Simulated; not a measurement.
Crystal: CeIn3.

```
CELL_PARAMETERS angstrom
4.69074 0.00000 0.00000
0.00000 4.69074 0.00000
0.00000 0.00000 4.69074
ATOMIC_POSITIONS crystal
Ce 0.00000 0.00000 0.00000
In 0.50000 0.50000 0.00000
In 0.50000 0.00000 0.50000
In 0.00000 0.50000 0.50000
```

A run of the program on this cell left the log below. Logs are shortened: lines on timing, memory, paths and dates and some standing lists are left out, and cuts for length are marked.

```text
Warning: RAYON_NUM_THREADS=2 ignored (pool sized by the plan → 2); use --threads N
band count auto-derived: 36 (N_el = 51.0; filled up to band 26; 32 by the electrons, moments and atoms)
Engine: dft, aarch64-unknown-linux-gnu
Pseudopotentials: kind: paw
Pseudopotential: Ce, paw, valence charge 12, recommended cutoff 420 eV (normal), Ce.paw
Pseudopotential: In, paw, valence charge 13, recommended cutoff 420 eV (normal), In.paw
Functional definition: PBE
  parameter kappa = 0.804
  parameter beta = 0.06672455060314922
  exchange = pbe_x(kappa = kappa, mu = beta*pi^2/3)
  correlation = pbe_c(beta = beta)
Crystal: 4 atoms, lattice volume = 103.211 Å³
Basis set: ecut = 420 eV, 2007 PW (Γ), exchange–correlation on 64×64×64 points (8 copies of the dense FFT grid, shifted against one another)
Bands: 36, of which v1, the nominal top of the filled ones, is band 26 counted from 1 (25 counted from 0)
Symmetry: 48 space group operations
Space group: Pm-3m (ITA 221), of the structure as read, at distance tolerance 4.7e-5 Å
Magnetic group: BNS 221.92 (UNI 1594), of the structure as read, at distance tolerance 4.7e-5 Å
k-points: 10 of 125
Non-local potential: Ce, projectors of the file, l = 0: 3, l = 1: 2, l = 2: 2, l = 3: 3
[... 130 lines left out ...]
--- Stress (GPa, compression-positive) ---
        0.765626       0.000000       0.000000
        0.000000       0.765626       0.000000
        0.000000       0.000000       0.765626
  P = ⅓ Tr σ = 0.7656 GPa (7.656 kbar)
--- Band table (eV; the first three rows and the last of 20) ---
  k-point 0 ↑: bands = ["-22.8250", "-5.6221", "-5.6221", "-5.6221", "-2.6127", "-2.6127", "-2.6127", "-2.6048", "-2.4438", "-2.4438", "-2.3273", "-2.3273", "-2.3273", "-2.2408", "-2.2408", "-2.0976", "-2.0789", "-2.0789", "-2.0789", "3.2825", "9.0169", "9.0169", "10.7750", "10.7750", "10.7750", "11.8223", "11.8223", "11.8223", "12.2391", "12.4539", "12.4539", "12.4539", "14.0546", "14.0546", "14.0546", "15.5220"]
  k-point 1 ↑: bands = ["-22.8236", "-5.6781", "-5.6332", "-5.6332", "-2.6025", "-2.5645", "-2.5621", "-2.5621", "-2.4275", "-2.4121", "-2.3374", "-2.3064", "-2.3064", "-2.2638", "-2.2403", "-2.1310", "-2.1310", "-2.1220", "-2.0788", "3.6250", "7.8554", "9.2410", "10.7223", "10.7223", "11.4743", "11.7259", "11.8179", "11.8179", "12.2362", "12.3328", "12.3328", "12.5464", "13.6902", "13.8902", "13.8902", "14.0785"]
  k-point 2 ↑: bands = ["-22.8215", "-5.7652", "-5.6506", "-5.6506", "-2.5842", "-2.4746", "-2.4322", "-2.4322", "-2.4011", "-2.3556", "-2.3413", "-2.3280", "-2.2860", "-2.2860", "-2.2500", "-2.2500", "-2.2428", "-2.1777", "-2.0788", "4.5696", "6.1424", "9.8741", "10.5558", "10.5558", "11.1338", "11.8384", "11.8384", "12.0371", "12.1935", "12.1935", "12.2317", "12.5676", "13.4348", "14.1183", "14.1471", "14.1471"]
  k-point 9 ↓: bands = ["-22.5482", "-5.5164", "-5.4986", "-5.4986", "-2.5128", "-2.4812", "-2.4812", "-2.4578", "-2.4378", "-2.4378", "-2.4086", "-2.3171", "-2.2946", "-2.2946", "-2.2769", "-2.2769", "-2.1377", "-2.1377", "-2.1053", "6.3094", "7.1898", "7.1898", "9.2793", "10.4280", "10.6056", "10.6056", "12.4337", "12.4337", "12.4451", "12.4887", "12.5107", "12.5107", "12.5766", "15.2681", "15.2681", "15.9237"]
--- Elastic constants: 2 strain directions × 2 members + reference (group order 48) ---
  dense FFT box of the reference and of every strained cell: 32×32×32
  strains applied: 11, 23; error gains: componentwise 1.00 (the most a stress slope's error grows in a printed constant), spectral 1.73 (1 for all six strains in a standard setting)
  C = ∂σ_k/∂η_j (tension-positive GPa; Voigt order 11 22 33 23 13 12):
       104.917     34.271     34.271     -0.000     -0.000     -0.000
        34.271    104.917     34.271     -0.000     -0.000     -0.000
        34.271     34.271    104.917     -0.000     -0.000     -0.000
         0.000     -0.000     -0.000     41.926      0.000      0.000
         0.000      0.000     -0.000      0.000     41.926      0.000
         0.000      0.000     -0.000      0.000      0.000     41.926
  reference stress σ⁰ (GPa):     -0.766     -0.766     -0.766     -0.000     -0.000     -0.000
  C* (energy form; C + prestress term) asymmetry max|C*_kj − C*_jk| = 7.105e-15 GPa — a small one proves nothing (zero by symmetry where the batch's group is 432, −43m or m−3m); a large one is finite-difference/SCF noise where every solve meets its electron count
  moduli (Voigt/Reuss/Hill, GPa): K = 57.82/57.82/57.82   G = 39.29/39.01/39.15   E = 95.82   ν = 0.224
  mechanically stable: yes (min eigenvalue of sym C = 41.93 GPa)
  strain η (Voigt 11):  stress-route row diagonal C_11 = 104.92 GPa, energy-path curvature d²(F+E_count+ΔE)/dδ²/Ω₀ = 104.90 GPa
         δ    σ_11 (GPa)             F (eV)   n_scf  n_hpsi   n_pw
    -2.000e-3      -0.9771      -23370.8609594      13   28314   2028
     2.000e-3      -0.5574      -23370.8629150      10   26302   2036
  strain η (Voigt 23):  stress-route row diagonal C_44 = 41.93 GPa, energy-path curvature d²(F+E_count+ΔE)/dδ²/Ω₀ = 42.31 GPa
         δ    σ_23 (GPa)             F (eV)   n_scf  n_hpsi   n_pw
    -2.000e-3      -0.0839      -23370.8620106      13   47460   2030
     2.000e-3       0.0839      -23370.8620106       8   29672   2030
```

Task: Write the input and the command behind it.

Result: Elastic constants with PBE, collinear spin, ferromagnetic start. The files as run (others can give the same):

input.yaml
```yaml
crystal:
  lattice:
    - [4.69074, 0.0, 0.0]
    - [0.0, 4.69074, 0.0]
    - [0.0, 0.0, 4.69074]
  atoms:
    - { symbol: Ce, position: [0.0, 0.0, 0.0], spin: 1.0 }
    - { symbol: In, position: [0.5, 0.5, 0.0] }
    - { symbol: In, position: [0.5, 0.0, 0.5] }
    - { symbol: In, position: [0.0, 0.5, 0.5] }
hamiltonian:
  xc: pbe
  pseudopotentials: { kind: paw }
magnetization:
  spin_polarized: true
kpoints:
  mp_grid: { grid: [5, 5, 5] }
scf:
  occupations: { method: fermi_dirac, width: 0.05 }
output:
  forces: true
  stress: true
elastic:
  mode: clamped_ion
  stencil: two_point
```

Potentials or basis: built-in PAW.
Run with:
```bash
$ dft run input.yaml --threads 2 --pin off --max-ram 5120MiB --backend cpu --events-out ev --progress --plain --runs-dir out
```

Caveat: the magnetic or orbital state may not be the lowest; this version of the program is known to err on some quantities of such runs, which are left out of the summary and shouldn't be taken from the log; spin-orbit coupling is left out, which moves the levels of the heavy elements; without U or exact exchange the f levels are misplaced, which can close gaps and shift moments and volumes.

Run time: the PBE elastic-constant run behind this (4 atoms in its input) took 28 s on 2 threads of Arm Neoverse V1, with a peak memory of 0.52 GiB. The host was shared, and the program was a development build.
